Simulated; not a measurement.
Input, command and steps of a relaxation.

```yaml
crystal:
  lattice:
    - [0.0, 3.2320587992, 3.2320587992]
    - [3.2320587992, 0.0, 3.2320587992]
    - [3.2320587992, 3.2320587992, 0.0]
  atoms:
    - { symbol: Tl, position: [0.0, 0.0, 0.0] }
    - { symbol: Cl, position: [0.5, 0.5, 0.5] }
basis:
  ecutwfc: 420
kpoints:
  mp_grid: { grid: [8, 8, 8] }
hamiltonian:
  xc: pbe
scf:
  occupations: { method: gaussian, width: 0.02 }
output:
  forces: true
  stress: true
  eigenvalues: true
relax:
  adjacent_minimum: "off"
  f_tol: 0.005
  max_steps: 50
  cell: { stress_tol: 0.05 }
```

```bash
dft run input.yaml --threads 1 --pin off --max-ram 2560MiB --backend cpu --events-out ev --progress --plain --runs-dir out
```

The calculation used an electronic-structure code, DFT PBE, scalar-relativistic, plane waves, PAW.

Of 4 frames 4 are shown, positions in Å and forces in eV/Å; the SCF threshold varies from step to step. Steps run on the plane waves of an earlier cell, with a Pulay correction in the pressure. The basis is chosen afresh for the last frame, the zero of the energies, and at times for earlier ones too; energy and pressure step there, also at an unchanged geometry.

```xyz
2
Lattice="0.0000 3.2321 3.2321 3.2321 0.0000 3.2321 3.2321 3.2321 0.0000" Properties=species:S:1:pos:R:3:forces:R:3 pbc="T T T" step=1 free_energy_over_end_meV_per_atom=2.00 pressure_GPa=0.61
Tl    0.0000    0.0000    0.0000    0.0000    0.0000    0.0000
Cl    3.2321    3.2321    3.2321    0.0000    0.0000    0.0000
2
Lattice="0.0000 3.2519 3.2519 3.2519 0.0000 3.2519 3.2519 3.2519 0.0000" Properties=species:S:1:pos:R:3:forces:R:3 pbc="T T T" step=2 free_energy_over_end_meV_per_atom=0.41 pressure_GPa=0.24
Tl    0.0000    0.0000    0.0000    0.0000    0.0000    0.0000
Cl    3.2519    3.2519    3.2519    0.0000    0.0000    0.0000
2
Lattice="0.0000 3.2651 3.2651 3.2651 0.0000 3.2651 3.2651 3.2651 0.0000" Properties=species:S:1:pos:R:3:forces:R:3 pbc="T T T" step=3 free_energy_over_end_meV_per_atom=0.12 pressure_GPa=0.01
Tl    0.0000    0.0000    0.0000    0.0000    0.0000    0.0000
Cl    3.2651    3.2651    3.2651    0.0000    0.0000    0.0000
2
Lattice="0.0000 3.2651 3.2651 3.2651 0.0000 3.2651 3.2651 3.2651 0.0000" Properties=species:S:1:pos:R:3:forces:R:3 pbc="T T T" step=4 free_energy_over_end_meV_per_atom=0.00 pressure_GPa=0.01
Tl    0.0000    0.0000    0.0000    0.0000    0.0000    0.0000
Cl    3.2651    3.2651    3.2651    0.0000    0.0000    0.0000
```

It took 12 s on 1 thread of Arm Neoverse N1 (shared host), peak memory 0.33 GiB.

Spin–orbit coupling is left out, which can shift energies with elements as heavy as these.